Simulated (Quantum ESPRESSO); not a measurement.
Runs of Quantum ESPRESSO 7.5 on NbB2. Symmetry: P6/mmm, No. 191, hexagonal system. Conventional cell: a = 3.086 Å, b = 3.086 Å, c = 3.306 Å, α = 90.00°, β = 90.00°, γ = 120.00°. Nb (site symmetry 6/mmm) is surrounded by 12 B at 2.43 Å. B (site symmetry -6m2) is surrounded by 3 B at 1.78 Å. 

```csv
task,level,spin,fixed moment (μB),cell,k mesh,smearing,rVV10 parameter b,mixing beta,dos occupations,most ionic steps,forc conv thr,mesh quality,gap on the mesh (eV),pressure (GPa)
projected density of states,PBE+rVV10,"collinear, random start",0.2,as given,6 × 6 × 4,gaussian 0.1 eV,6.3,0.3,tetrahedra_opt,-,-,coarse,-,3.9
relaxation of cell and atoms,optB88-vdW,off,-,relaxed to 0.3 kbar,10 × 10 × 8,fermi-dirac 0.05 eV,-,0.5,-,40,0.0004 Ry/bohr,not flagged,none,0.1
band structure,rev-vdW-DF2,off,-,as given,10 × 10 × 8,fermi-dirac 0.05 eV,-,0.5,-,-,-,not flagged,none,(a)
relaxation of cell and atoms,AM05,off,-,relaxed to 0.3 kbar,10 × 10 × 8,fermi-dirac 0.05 eV,-,0.5,-,40,0.0004 Ry/bohr,not flagged,none,0.0
```

Alike in all rows: potentials or basis PseudoDojo 0.4.1 SR PBE standard; cutoff (eV) 1116.

Fill in the values left out.

(a) 5.3.

Caveats: some runs use coarse meshes; the potentials were made for another functional, which shifts forces and pressure (some runs); rVV10's parameter b was fitted to another functional (some runs); the total moment is fixed, so each spin has its own Fermi level (some runs).

A k mesh can miss the band edges, and the runs leave out spin-orbit coupling on Nb.

A gap of «none» marks a metal or a gap under the smearing width.

Run times: 4 timed runs behind this (inputs of 3 atoms) took 45 s to 3.1 min of wall time each, on one thread of AMD EPYC 7B13 (Zen 3) or Intel Xeon Platinum 8581C (Emerald Rapids). Of these: AM05 cell relaxation, 98 s; rev-vdW-DF2 band structure, 2.7 min; optB88-vdW cell relaxation, 3.1 min. Launch command of the longest: `OMP_NUM_THREADS=1 pw.x -in pw.in > pw.out`. Each time covers all that its run computed. The hosts were shared with other jobs, which can slow a run.
